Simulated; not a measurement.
# A bilayer of two SnS₂ sheets: a line through an energy map

Method: DFT PBE+D3(BJ), scalar-relativistic, plane waves, PAW.

## 1. The system as given

It takes space group P-3m1 (No. 164, trigonal). Conventional cell: a = 3.665 Å, b = 3.665 Å, c = 23.437 Å, α = 90.00°, β = 90.00°, γ = 120.00°. S (site symmetry 3m) has 3 Sn at 2.58 Å as nearest neighbours. Around Sn (site symmetry 3m) lie 6 S at 2.58 Å.

Structure file:

```cif
data_structure
_symmetry_space_group_name_H-M 'P-3m1'
_symmetry_Int_Tables_number 164
_cell_length_a 3.6648
_cell_length_b 3.6648
_cell_length_c 23.4366
_cell_angle_alpha 90.000
_cell_angle_beta 90.000
_cell_angle_gamma 120.000
_cell_volume 272.60
loop_
_atom_site_label
_atom_site_type_symbol
_atom_site_symmetry_multiplicity
_atom_site_Wyckoff_symbol
_atom_site_fract_x
_atom_site_fract_y
_atom_site_fract_z
_atom_site_occupancy
S1 S 2 d 0.66667 0.33333 0.80486 1
Sn1 Sn 2 d 0.33333 0.66667 0.86819 1
S2 S 2 c 0.00000 0.00000 0.93152 1
```

This is the start of the line's first point, built on a substrate relaxed beforehand with the same method.

## 2. The scan

Atoms count from 1 in the order of the input.

The upper layer of a bilayer is slid along a line and lifted, both layers rigid.

The axes are (1) slide of the upper layer along the long diagonal of the hexagonal surface cell, from S4 above S3: 9 values from 0.00 to 5.64 Å, periodic; (2) distance between the facing planes of atoms: 6 values from 2.94 to 4.74 Å.

Nothing else is relaxed. Energies count from the two layers apart. Points are written as (first, second).

## 3. Grid point (0.00 Å, 3.21 Å)

The cell repeats along c, and a dipole correction in the vacuum removes the field between the copies.

The input, input.yaml:

```yaml
crystal:
  lattice:
    - [3.664784529, 0.0, 0.0]
    - [-1.8323922645, 3.1737965015, 0.0]
    - [0.0, 0.0, 23.4366472095]
  atoms:
    - { symbol: S, position: [0.3333333333, 0.6666666667, 0.1920069863] }
    - { symbol: Sn, position: [0.0, 0.0, 0.2553335274] }
    - { symbol: S, position: [0.6666666667, 0.3333333333, 0.3186600685] }
    - { symbol: S, position: [0.6666666667, 0.3333333333, 0.4556250521] }
    - { symbol: Sn, position: [0.3333333333, -0.3333333333, 0.5189515931] }
    - { symbol: S, position: [1.0, 0.0, 0.5822781342] }
basis:
  ecutwfc: 420
kpoints:
  mp_grid: { grid: [9, 9, 1] }
hamiltonian:
  xc: pbe
  dispersion: d3bj
scf:
  occupations: { method: gaussian, width: 0.05 }
output:
  forces: true
  eigenvalues: true
efield:
  axis: 3
  dipole_correction: true
  ramp_width: 0.04
```

On the command line:

```bash
dft run input.yaml --threads 1 --pin off --max-ram 3072MiB --backend cpu --events-out ev --progress --plain --runs-dir out
```

What time and memory should one allow on 1 thread of Arm Neoverse V2, shared host?

About 10 s, with a peak of 0.42 GiB.
